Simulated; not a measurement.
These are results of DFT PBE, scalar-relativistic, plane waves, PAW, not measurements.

Cutoff 420 eV; k points 15×15×6 on the computed 3-atom cell (Γ-centred); Gaussian smearing, width 0.10 eV; no spin polarisation.

Structure with the computed forces (eV/Å) in the last three columns:

```xyz
3
Lattice="3.4783 0.0000 0.0000 -1.7392 3.0123 0.0000 0.0000 0.0000 5.9464" Properties=species:S:1:pos:R:3:forces:R:3 pbc="T T T" pressure_GPa=36.71
Ta    0.0000    0.0000    0.0000    0.0000    0.0000    0.0000
Se    1.7392    1.0041    4.6455    0.0000    0.0000   -6.4120
Se    0.0000    2.0082    1.3009    0.0000    0.0000    6.4120
```

Stress tensor (GPa, compression positive):

```
33.20  0.00  0.00
 0.00 33.20  0.00
 0.00  0.00 43.74
```

Spin–orbit coupling is left out, which can shift energies with elements as heavy as these. The cell holds layers, and where no dispersion correction was added their binding is poorly described. Spin polarisation was left out, and a magnetic state may lie lower.

Run time: the PBE single point behind this (3 atoms in its input) took 9.4 s (wall time) on one thread (processor not recorded). The program was a development build.
